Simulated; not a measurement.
AlP (P6_3mc), a vibration from a frozen displacement

Level of theory: DFT PBE, scalar-relativistic, plane waves, PAW. The runs took a 420 eV cutoff, a Γ-centred 12×12×4 mesh and Gaussian smearing (0.05 eV). No spin polarisation. Energies are free energies at this smearing, counted from the undisturbed cell; pressure is positive in compression.

Zero of the scan (relaxed at this level; this wurtzite form isn't the usual structure):

```
Al P
1.0
     3.88762    0.00000    0.00000
    -1.94381    3.36678    0.00000
     0.00000    0.00000    6.38084
Al P
2 2
Direct
  0.33333 0.66667 0.00005
  0.66667 0.33333 0.50005
  0.33333 0.66667 0.37495
  0.66667 0.33333 0.87495
```

Atom 1 (Al) is moved by x along the Cartesian unit vector (0.707, -0.707, 0.000); the cell and all other atoms stay fixed. The cell's volume is 83.52 Å³; the moved atoms weigh 26.982 u together and the others 88.929 u.

```csv
x (Å),ΔE (meV/cell),total force on the moved atoms along the move (eV/Å),pressure (GPa)
-0.3000,363.42,2.2391,1.2791
-0.2400,239.79,1.8756,0.8551
-0.1800,139.12,1.4735,0.5068
-0.1200,63.80,1.0297,0.2438
-0.0600,16.47,0.5402,0.0768
0.0000,0.00,0.0000,0.0182
0.1200,72.95,-1.2592,0.2837
0.1800,170.21,-1.9960,0.6418
0.2400,314.21,-2.8196,1.1759
0.3000,510.58,-3.7441,1.9079
```

Question: What frequency belongs to this motion?

Answer: The force constant is k = −dF/dx = 9.500 eV/Å², from the parabola through x = -0.0600, 0 and 0.1200. In every cell the moved atoms swing against the rest, so the mass is μ = m₁m₂/(m₁ + m₂) = 20.701 u, and ν̃ = 521.5 cm⁻¹ × √(|k|/μ) = 353 cm⁻¹. Steps this long are already anharmonic: the energies of the same points give k = 9.805 eV/Å², so the harmonic k is uncertain by that gap or more. The pattern needn't be a normal mode: ν̃² is then a weighted mean of the squared nonzero frequencies at the zone centre of this cell, taken without macroscopic field, so it lies between the lowest and the highest of them.

Question: How far does the harmonic law reach?

Answer: At x = -0.300 Å, kx²/2 = 427.48 meV against the computed 363.42 meV (-15.0 %): the well softens in this direction at large amplitude.

Cost: 10 runs of about 3.3 core-minutes in all, on Intel Xeon Platinum 8488C (Sapphire Rapids) (shared hosts).

The well is clearly lopsided: at the largest displacement the energy is 510.58 meV on the positive side but only 363.42 meV on the negative. The geometry accounts for this. Positive x drives Al almost straight at one basal P neighbour, where short-range repulsion climbs steeply, while negative x carries it towards the gap between the other two and stretches the first bond. The softening is therefore one half of a mainly cubic anharmonicity, with hardening as its counterpart. That term probably also explains most of the gap between the two force constants, since a parabola through energies at unequal steps absorbs it into the curvature, whereas one through forces doesn't.

Pressure rises for both signs of x, which suggests that this motion stiffens on compression, as expected for bond stretching in a tetrahedral semiconductor. By symmetry, moving a single Al in the basal plane mixes the polar E1 mode with both E2 modes, so the frequency shouldn't be matched to a single Raman line.
